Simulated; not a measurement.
Trial inputs on Sc

The reference input for the program (plane-wave DFT with PAW):

```yaml
crystal:
  lattice:
    - [0.0, 2.3268462047, 2.3268462047]
    - [2.3268462047, 0.0, 2.3268462047]
    - [2.3268462047, 2.3268462047, 0.0]
  atoms:
    - { symbol: Sc, position: [0.0, 0.0, 0.0] }
basis:
  ecutwfc: 420
kpoints:
  mp_grid: { grid: [8, 8, 8] }
hamiltonian:
  xc: pbe
scf:
  occupations: { method: gaussian, width: 0.1 }
output:
  forces: true
  stress: true
  eigenvalues: true
```

Command:

```bash
dft run input.yaml --threads 1 --pin off --max-ram 1331MiB --backend cpu --events-out ev --progress --plain --runs-dir out
```

The run converges in 6 SCF iterations on 29 irreducible k-points: pressure -1.04 GPa, no gap.

These settings were drawn at random to show what each does; none of the numbers is a converged property of the crystal. Each trial's input is given as a difference from the reference's; energies are extrapolated to zero smearing where there is one, and pressure is positive in compression.

Problem. Trial 1:

```diff
 basis:
-  ecutwfc: 420
+  ecutwfc: 250
 scf:
+  mixing: { ndim: 6, preconditioner: kerker_dos, globalisation: backtrack }
+  initial_density: { chi_scale: 0, normalization: atom }
+  max_iter: 75
```

How does this run end?

Solution. The run converges in 10 SCF iterations on 29 irreducible k-points: energy 312 meV per atom above the reference, pressure -1.20 GPa (unreliable at so low a cutoff), no gap. It warns that the cutoff lies under the recommended one, 420 eV for these potentials.

Problem. Trial 2:

```diff
 basis:
-  ecutwfc: 420
+  ecutwfc: "30 Ry"
+  precision: f64
 kpoints:
-  mp_grid: { grid: [8, 8, 8] }
+  mp_grid: { grid: [6, 6, 6] }
 hamiltonian:
+  hubbard: { sites: [{ species: Sc, l: d, u_eff: 9.6 }] }
```

What happens?

Solution. The run converges in 10 SCF iterations on 16 irreducible k-points: pressure 21.26 GPa, no gap. It warns that the cutoff lies under the recommended one, 420 eV for these potentials; that the count of filled bands differs between k-points. Under a U the state reached may not be the lowest.

Problem. Trial 3:

```diff
 scf:
-  occupations: { method: gaussian, width: 0.1 }
+  occupations: { method: tetrahedron }
```

How does this run end?

Solution. The run converges in 5 SCF iterations on 29 irreducible k-points: energy 3.88 meV per atom below the reference, pressure -1.19 GPa, no gap. It warns that the printed bands weren't solved further after the SCF; that forces and stress under tetrahedra may miss the energy's slope.

Problem. Trial 4:

```diff
 basis:
-  ecutwfc: 420
+  ecutwfc: 500
 hamiltonian:
-  xc: pbe
+  xc: r2scan
+  dispersion: rvv10
 scf:
+  max_iter: 62
```

How does this run end?

Solution. The run converges in 6 SCF iterations on 29 irreducible k-points: pressure -0.57 GPa, no gap.

Problem. Trial 5:

```diff
 kpoints:
-  mp_grid: { grid: [8, 8, 8] }
+  mp_grid: { grid: [4, 4, 4] }
 scf:
-  occupations: { method: gaussian, width: 0.1 }
+  occupations: { method: fermi_dirac, width: "1000 K" }
+  mixing: { beta: 0.73 }
+  initial_density: { chi_scale: 0, normalization: atom }
+  eigensolver: { mixed_precision: false }
+  max_iter: 56
```

How does this run end?

Solution. The run converges in 6 SCF iterations on 8 irreducible k-points: energy 26.4 meV per atom below the reference, pressure -0.72 GPa, no gap.

Problem. Trial 6:

```diff
 crystal:
+  symmetry: { detect: maybe }
 kpoints:
-  mp_grid: { grid: [8, 8, 8] }
+  mp_grid: { kspacing: 0.54 }
 scf:
+  max_iter: 61
```

What does the program give?

Solution. The program refuses the input:

```text
Error: YAML parse error: error: line 8 column 23: crystal.symmetry.detect: `maybe` is not `auto`, `true`, or `false`
```

Next try, with these keys changed back:

```diff
 crystal:
-  symmetry: { detect: maybe }
```

The run converges in 6 SCF iterations on 10 irreducible k-points: energy 28.2 meV per atom above the reference, pressure -0.42 GPa, no gap.

Wall time of the runs, where recorded: PBE single point (5 runs), 0.39 to 0.67 s each; PBE+U single point, 0.93 s; r2SCAN+rVV10 single point, 2.9 s. They ran on one thread (processor not recorded). This isn't a like-for-like benchmark. The program was a development build.
